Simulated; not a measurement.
YHg under strain

All numbers below come from DFT PBEsol, scalar-relativistic, plane waves, PAW. Run with 420 eV cutoff, 14×14×14 k-mesh, Gaussian smearing of 0.10 eV, no spin polarisation.

Starting point, cell and atoms relaxed:

```xyz
2
Lattice="3.6660 0.0000 0.0000 0.0000 3.6660 0.0000 0.0000 0.0000 3.6660" Properties=species:S:1:pos:R:3 pbc="T T T"
Y     1.8330    1.8330    1.8330
Hg    0.0000    0.0000    0.0000
```

Deformation: shear that moves c along a by the strain times its height over the a-b plane, the cell held and the atoms relaxed, all within the symmetry that the strain leaves. Energies are extrapolated to zero smearing. Stress is positive in compression, on the Cartesian axes of the cell above.

Spin–orbit coupling is left out, which can shift energies with elements as heavy as these.

```
strain (%)  ΔE (meV/atom) a (Å) b (Å) c (Å)  σxx (GPa)  σyy (GPa)  σzz (GPa)  σyz (GPa)  σxz (GPa)  σxy (GPa)
      +0.0            0.0  3.666  3.666  3.666      -0.01      -0.01      -0.01       0.00       0.00       0.00
      +2.0            1.2  3.666  3.666  3.667       0.00      -0.01       0.03       0.00      -0.79       0.00
      +4.0            4.8  3.666  3.666  3.669       0.04       0.00       0.13       0.00      -1.56       0.00
      +6.0              ?  3.666  3.666  3.673          ?          ?          ?          ?          ?          ?
      +8.0           19.0  3.666  3.666  3.678       0.12       0.18       0.47       0.00      -3.01       0.00
     +12.0              ?  3.666  3.666  3.692          ?          ?          ?          ?          ?          ?
```

**Question.** Fill in the row at +6.0 %.

**Answer.** ΔE 10.8 meV/atom; σxx 0.08 GPa; σyy 0.06 GPa; σzz 0.28 GPa; σyz 0.00 GPa; σxz -2.30 GPa; σxy 0.00 GPa.

**Question.** Fill in the row at +12.0 %.

**Answer.** ΔE 41.3 meV/atom; σxx 0.20 GPa; σyy 0.64 GPa; σzz 0.95 GPa; σyz 0.00 GPa; σxz -4.32 GPa; σxy 0.00 GPa.

Run times: 6 of the runs behind this (PBEsol single point; inputs of 2 atoms) took 4.2 to 10 s of wall time each (median 10 s), on one thread of AMD EPYC 9R45 (Zen 5) or Arm Neoverse V2. Launch command: `dft run input.yaml --threads 1 --pin off --max-ram 2560MiB --backend cpu --events-out ev --progress --plain --runs-dir out`. The hosts were shared, and the program was a development build.
